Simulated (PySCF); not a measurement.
# SiOs (Pm-3m) in PySCF: density of states with PBEsol

Aim: the density of states of SiOs with PBEsol.

All numbers are computed with PySCF 2.14.0; they aren't measurements. Logs are shortened: lines on timing, memory, paths and dates and some standing lists are left out, and cuts for length are marked.

### Step 1. The crystal as given

The structure is cubic, space group Pm-3m (No. 221). The conventional cell has a = 2.938 Å, b = 2.938 Å, c = 2.938 Å, α = 90.00°, β = 90.00°, γ = 90.00°. Os (site symmetry m-3m) is surrounded by 8 Si at 2.54 Å. Si (site symmetry m-3m) has 8 Os at 2.54 Å as nearest neighbours.

The cell comes from a database or a generator and needn't be the stable form of this composition.

### Step 2. Density of states, PBEsol

File run.py:

```python
import json
import numpy as np
from pyscf.pbc import gto, scf, dft, df

cell = gto.Cell()
cell.basis = {'Os': 'DZVP-MOLOPT-SR-GTH-q16', 'Si': 'DZVP-MOLOPT-SR-GTH-q4'}
cell.pseudo = {'Os': 'GTH-PBE-q16', 'Si': 'GTH-PBE-q4'}
cell.fromfile('SiOs.cif')
cell.ke_cutoff = 97  # hartree
cell.exp_to_discard = 0.02
cell.precision = 1e-08
cell.space_group_symmetry = True
cell.symmorphic = False
cell.max_memory = 5880  # MB
cell.verbose = 4
cell.build()

res = {}
kpts = cell.make_kpts([9, 9, 9], space_group_symmetry=True, time_reversal_symmetry=True)
cell.space_group_symmetry = False  # the mesh holds the operations; no search on the supercells of the integral code
mf = dft.KRKS(cell, kpts, xc='pbesol')
mf = mf.multigrid_numint()
mf = mf.smearing(sigma=0.00183747, method='fermi')  # hartree
mf.conv_tol = 1e-07
mf.max_cycle = 60

mf.kernel()
res.update(converged=bool(mf.converged), e_tot=mf.e_tot, nelec=cell.nelectron, nao=cell.nao, mesh=list(map(int, cell.mesh)), a=cell.lattice_vectors().tolist(), coords=cell.atom_coords().tolist(),
           mo_energy=[np.real(x).tolist() for x in mf.mo_energy], mo_occ=[np.real(x).tolist() for x in mf.mo_occ])
res.update(e_free=mf.e_free, e_zero=mf.e_zero)
res.update(kpts=kpts.kpts_scaled_ibz.tolist(), weights=kpts.weights_ibz.tolist())
res['parts'] = {k: float(np.real(v)) for k, v in mf.scf_summary.items() if np.isscalar(v)}
json.dump(res, open('results.json', 'w'))
if not mf.converged:
    raise SystemExit('SCF not converged')

print('levels (eV)')
for i, kp in enumerate(res['kpts'][:40]):
    print('k %7.4f %7.4f %7.4f  ' % tuple(kp), ' '.join('%.3f' % (x * 27.211386) for x in res['mo_energy'][i][:15]))

mf = mf.to_khf()  # unfold to the whole mesh
kpts = mf.kpts
# Mulliken populations
dm, s = np.asarray(mf.make_rdm1()), np.asarray(mf.get_ovlp())
sites = cell.aoslice_by_atom()[:, 2:]
tot = np.einsum('kij,kji->i', dm, s).real / len(kpts)
res['mulliken'] = [cell.atom_charge(i) - tot[a0:a1].sum() for i, (a0, a1) in enumerate(sites)]
print('Mulliken charges', np.round(res['mulliken'], 5))

# density of states, Gaussians of 0.15 eV
e = np.asarray(mf.mo_energy).real.reshape(1, -1) * 27.211386
ef = mf.get_fermi()
ef = np.max(ef) * 27.211386
x = np.arange(-15, 10.01, 0.1) + round(ef, 1)
dos = np.exp(-((x[:, None, None] - e) / 0.15) ** 2 / 2).sum(-1).T / (0.15 * np.sqrt(2 * np.pi) * len(kpts)) * 2
res.update(dos_e=x.tolist(), dos=dos.tolist())
for a, b in zip(x[::5], dos.T[::5]):
    print('%8.2f' % a, ' '.join('%9.4f' % y for y in b))

# density on a uniform mesh
grids = dft.gen_grid.UniformGrids(cell)
grids.mesh = [17, 17, 17]
grids.build()
ni = dft.numint.KNumInt()
rho = [ni.get_rho(cell, x, grids, kpts) for x in [dm]]
np.save('rho.npy', np.reshape(rho, (-1, *grids.mesh)))
res['done'] = True
json.dump(res, open('results.json', 'w'))
```

File SiOs.cif:

```cif
data_SiOs
_cell_length_a 2.93778900
_cell_length_b 2.93778900
_cell_length_c 2.93778900
_cell_angle_alpha 90.00000000
_cell_angle_beta 90.00000000
_cell_angle_gamma 90.00000000
_space_group_name_H-M_alt 'P1'
_space_group_name_Hall 'P 1'
_space_group_IT_number 1
loop_
_space_group_symop_operation_xyz
'x,y,z'
loop_
_atom_site_label
_atom_site_type_symbol
_atom_site_symmetry_multiplicity
_atom_site_Wyckoff_symbol
_atom_site_fract_x
_atom_site_fract_y
_atom_site_fract_z
_atom_site_occupancy
Os1 Os 1 a 0.0000000000 0.0000000000 0.0000000000 1
Si1 Si 1 a 0.5000000000 0.5000000000 0.5000000000 1
```

Potentials or basis: DZVP-MOLOPT-SR/GTH-PBE (potentials made for PBE).

Command:

```
OMP_NUM_THREADS=4 python -u run.py > log
```

The log of the run:

```text
Discarded 0 diffused primitive functions, 0 contracted functions
time reversal: False
k-points in IBZ                         weights
  0:  0.000000,  0.000000,  0.000000    0/729
  1:  0.555556,  0.000000, -0.000000    5/729
  2:  0.555556,  0.555556, -0.000000    11/729
  3:  0.555556,  0.555556,  0.555556    7/729
  4:  0.666667,  0.000000,  0.000000    5/729
  5:  0.666667,  0.555556,  0.000000    23/729
[... 27 lines left out ...]
 33:  0.888889,  0.888889,  0.777778    23/729
 34:  0.888889,  0.888889,  0.888889    7/729

******** <class 'pyscf.pbc.scf.smearing.SmearingKsymAdaptedKRKS'> ********
method = SmearingKsymAdaptedKRKS
initial guess = minao
damping factor = 0
level_shift factor = 0
DIIS = <class 'pyscf.scf.diis.CDIIS'>
diis_start_cycle = 1
diis_space = 8
diis_damp = 0
SCF conv_tol = 1e-07
SCF conv_tol_grad = None
SCF max_cycles = 60
direct_scf = True
direct_scf_tol = 1e-13

******** PBC SCF flags ********
N kpts (BZ) = 729
N kpts (IBZ) = 35
Exchange divergence treatment (exxdiv) = ewald
    madelung (= occupied orbital energy shift) = 0.05678621147256327
    Total energy shift due to Ewald probe charge = -1/2 * Nelec*madelung = -0.567862114726
DF object = <pyscf.pbc.df.fft.FFTDF object>
XC functionals = pbesol
small_rho_cutoff = 0
Uniform grid, mesh = [27 27 27]
Set gradient conv threshold to 0.000316228
nelec by numeric integration = 19.999999999999897
init E= -95.3530165716601
    sigma = 0.00183747  Optimized mu = 0.874640873705  entropy = 0.131008161334
nelec by numeric integration = 20.00000000007969
    Total E(T) = -94.3786933610587  Free energy = -94.3789340846249  E0 = -94.3788137228418
cycle= 1 E= -94.3786933610587  delta_E= 0.974  |g|= 10.9  |ddm|= 28.7
    sigma = 0.00183747  Optimized mu = 0.583769732763  entropy = 0.0964459753605
nelec by numeric integration = 19.999999999976943
    Total E(T) = -91.2294940399544  Free energy = -91.2296712565408  E0 = -91.2295826482476
cycle= 2 E= -91.2294940399544  delta_E= 3.15  |g|= 18.5  |ddm|= 49.9
    sigma = 0.00183747  Optimized mu = 0.772912649283  entropy = 0.0525363158426
nelec by numeric integration = 19.999999999888477
    Total E(T) = -95.6063635597036  Free energy = -95.6064600936079  E0 = -95.6064118266557
cycle= 3 E= -95.6063635597036  delta_E= -4.38  |g|= 2.55  |ddm|= 37.4
    sigma = 0.00183747  Optimized mu = 0.779003965079  entropy = 0.102315083914
nelec by numeric integration = 19.999999999991637
    Total E(T) = -95.6813629796436  Free energy = -95.6815509805408  E0 = -95.6814569800922
cycle= 4 E= -95.6813629796436  delta_E= -0.075  |g|= 0.421  |ddm|= 6.66
    sigma = 0.00183747  Optimized mu = 0.776584690433  entropy = 0.0849941130829
nelec by numeric integration = 19.99999999993188
    Total E(T) = -95.6836122237615  Free energy = -95.6837683978945  E0 = -95.683690310828
cycle= 5 E= -95.6836122237615  delta_E= -0.00225  |g|= 0.102  |ddm|= 2.03
    sigma = 0.00183747  Optimized mu = 0.777310609683  entropy = 0.0890165545473
nelec by numeric integration = 19.99999999993281
    Total E(T) = -95.6837210225705  Free energy = -95.683884587819  E0 = -95.6838028051947
cycle= 6 E= -95.6837210225705  delta_E= -0.000109  |g|= 0.0212  |ddm|= 0.141
    sigma = 0.00183747  Optimized mu = 0.777521230053  entropy = 0.0902206088889
nelec by numeric integration = 19.999999999933145
    Total E(T) = -95.683724159903  Free energy = -95.6838899375652  E0 = -95.6838070487341
cycle= 7 E= -95.683724159903  delta_E= -3.14e-06  |g|= 0.000376  |ddm|= 0.04
    sigma = 0.00183747  Optimized mu = 0.777517862004  entropy = 0.0902041159027
nelec by numeric integration = 19.999999999933163
    Total E(T) = -95.6837241920011  Free energy = -95.6838899393579  E0 = -95.6838070656795
cycle= 8 E= -95.6837241920011  delta_E= -3.21e-08  |g|= 2.59e-06  |ddm|= 0.000725
    sigma = 0.00183747  Optimized mu = 0.777517917849  entropy = 0.090204599467
nelec by numeric integration = 19.999999999933156
    Total E(T) = -95.6837241911122  Free energy = -95.6838899393575  E0 = -95.6838070652349
Extra cycle  E= -95.6837241911122  delta_E= 8.89e-10  |g|= 5.45e-06  |ddm|= 1.52e-05
converged SCF energy = -95.6837241911122
levels (eV)
k  0.0000  0.0000  0.0000   -65.033 -25.328 -25.328 -25.328 6.786 15.304 15.304 20.446 20.446 20.446 23.145 23.145 23.145 31.370 31.566
k  0.5556  0.0000 -0.0000   -65.022 -25.593 -25.304 -25.304 10.446 12.170 16.400 17.517 17.517 20.913 22.545 26.356 29.192 29.192 31.095
k  0.5556  0.5556 -0.0000   -65.011 -25.560 -25.560 -25.281 10.987 14.833 16.245 16.753 18.441 18.510 22.463 24.666 25.286 26.649 32.919
k  0.5556  0.5556  0.5556   -65.000 -25.531 -25.530 -25.530 12.994 13.461 13.461 17.968 21.527 21.527 21.938 24.161 24.161 28.916 28.916
k  0.6667  0.0000  0.0000   -65.024 -25.534 -25.310 -25.310 8.949 13.850 16.109 17.947 17.947 20.801 21.697 27.290 27.290 27.363 31.532
k  0.6667  0.5556  0.0000   -65.013 -25.568 -25.503 -25.286 10.970 13.791 16.324 17.196 18.210 18.912 22.454 24.799 26.151 27.387 31.238
[... 27 lines left out ...]
k  0.8889  0.8889  0.7778   -65.026 -25.435 -25.348 -25.346 8.245 15.269 15.787 18.076 18.418 19.653 22.591 24.970 25.272 30.337 32.552
k  0.8889  0.8889  0.8889   -65.029 -25.357 -25.353 -25.353 7.532 15.520 15.520 18.733 19.499 19.499 23.770 23.770 23.944 31.709 31.709
Mulliken charges [-0.41934  0.41934]
    6.20    0.0000
    6.70    0.0098
    7.20    0.1037
    7.70    0.0906
    8.20    0.2505
    8.70    0.1742
[... 43 lines left out ...]
   30.70    0.5578
   31.20    1.1758
```

Wall time 2.7 min (4 threads of AMD EPYC (Zen 3), shared host); peak memory 2.1 GiB.

What came out:

```
Free energy            : -2603.6913 eV
Band gap on the k mesh : none (metal or under the smearing width)
Mulliken charges       : Os -0.42; Si +0.42 e
```

States per cell in windows of 1 eV (zero at the Fermi level; states under -8 eV left out):
| from (eV) | total |
| --- | --- |
| -8.0 | 0.82 |
| -7.0 | 1.06 |
| -6.0 | 1.37 |
| -5.0 | 0.85 |
| -4.0 | 1.86 |
| -3.0 | 1.98 |
| -2.0 | 1.19 |
| -1.0 | 0.58 |
| 0.0 | 0.45 |
| 1.0 | 1.50 |
| 2.0 | 0.86 |
| 3.0 | 0.88 |
| 4.0 | 0.84 |
| 5.0 | 0.86 |
| 6.0 | 1.13 |
| 7.0 | 1.05 |

Caveat: Mulliken charges move with the basis; the basis of atomic orbitals isn't converged, which shifts pressures, moduli and gaps.
